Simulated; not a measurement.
**Quadrupolar parameters in Ta₂O₅**

The cell is a Materials Project structure (computed, not necessarily an observed phase), atoms as given.

Space group Pm (No. 6); a = 6.2274, b = 3.8754, c = 7.4249 Å.

| site | Wyckoff | site symmetry | x | y | z |
| --- | --- | --- | --- | --- | --- |
| Ta1 | 1a | m | 0.0022 | 0.0000 | 0.0003 |
| Ta2 | 1a | m | 0.0028 | 0.0000 | 0.5007 |
| Ta3 | 1a | m | 0.5342 | 0.0000 | 0.2503 |
| Ta4 | 1a | m | 0.4708 | 0.0000 | 0.7503 |
| O5 | 1b | m | 0.0086 | 0.5000 | 0.0012 |
| O6 | 1b | m | 0.0089 | 0.5000 | 0.4991 |
| O7 | 1b | m | 0.5699 | 0.5000 | 0.2505 |
| O8 | 1b | m | 0.4414 | 0.5000 | 0.7505 |
| O9 | 1a | m | 0.3188 | 0.0000 | 0.0635 |
| O10 | 1a | m | 0.8805 | 0.0000 | 0.2504 |
| O11 | 1a | m | 0.6952 | 0.0000 | 0.5683 |
| O12 | 1a | m | 0.3203 | 0.0000 | 0.4387 |
| O13 | 1a | m | 0.1280 | 0.0000 | 0.7504 |
| O14 | 1a | m | 0.6937 | 0.0000 | 0.9338 |

One atom of each set is listed.

Level of theory: DFT, PBE, plane waves and PAW (field gradients read without the response of the frozen cores, which leaves them typically 4 to 6 % off), scalar-relativistic, 420 eV cutoff, Γ-centred 4×6×4 k-points, Fermi–Dirac smearing 0.02 eV.

V_zz is the principal component of the electric field gradient with the largest magnitude, η = (V_xx − V_yy)/V_zz and C_Q = eQV_zz/h. ν_Q = 3|C_Q|/[2I(2I − 1)].

¹⁸¹Ta: I = 7/2, Q = 3170 mb; 17O: I = 5/2, Q = -25.58 mb. Q values from Pyykkö, Mol. Phys. 116, 1328 (2018).

Q: Give the quadrupolar parameters of the distinct sites.

A: 

| site | atoms | first shell | C_Q (MHz) | η | ν_Q (MHz) |
| --- | --- | --- | --- | --- | --- |
| Ta1 | 1 | 6 O at 1.94–2.03 Å | -2451 | 0.85 | 175 |
| Ta2 | 1 | 6 O at 1.94–2.03 Å | -2453 | 0.85 | 175 |
| Ta3 | 1 | 5 O at 1.93–2.16 Å | -3570 | 0.74 | 255 |
| Ta4 | 1 | 5 O at 1.94–2.14 Å | -3567 | 0.91 | 255 |
| O5 | 1 | 2 Ta at 1.94 Å, angle 178° | 0.823 | 0.06 | 0.123 |
| O6 | 1 | 2 Ta at 1.94 Å, angle 178° | 0.820 | 0.06 | 0.123 |
| O7 | 1 | 2 Ta at 1.95 Å, angle 167° | 1.54 | 0.61 | 0.231 |
| O8 | 1 | 2 Ta at 1.95 Å, angle 169° | 1.42 | 0.34 | 0.214 |
| O9 | 1 | 2 Ta at 1.93–2.03 Å, angle 147°; also 1 Ta at 2.51 Å | 2.94 | 0.65 | 0.442 |
| O10 | 1 | 3 Ta at 2.01–2.16 Å | 3.85 | 0.56 | 0.578 |
| O11 | 1 | 2 Ta at 1.94–1.98 Å, angle 151°; also 1 Ta at 2.56 Å | 2.72 | 0.76 | 0.408 |
| O12 | 1 | 2 Ta at 1.93–2.03 Å, angle 147°; also 1 Ta at 2.50 Å | 2.96 | 0.65 | 0.444 |
| O13 | 1 | 3 Ta at 2.01–2.14 Å | 3.78 | 0.57 | 0.567 |
| O14 | 1 | 2 Ta at 1.95–1.98 Å, angle 150°; also 1 Ta at 2.55 Å | 2.73 | 0.76 | 0.410 |

At O9 and O12 V_zz stands upright on the plane of its two bonds (within 1°) in each case. At O10 and O13 V_zz stands upright on the plane through its three neighbours (within 1°) in each case.

Without spin–orbit coupling the gradients at and beside Ta can be off by some per cent, at some sites by more.

Run time: the run behind this (14 atoms in its input) took 50 s of wall time on one thread of Intel Xeon Platinum 8488C (Sapphire Rapids), with a peak memory of 0.65 GiB. Launch command: `dft run input.yaml --threads 1 --pin off --max-ram 3072MiB --backend cpu --events-out ev --progress --plain --runs-dir out`. The host was shared, so the time is rough. The program was a development build.
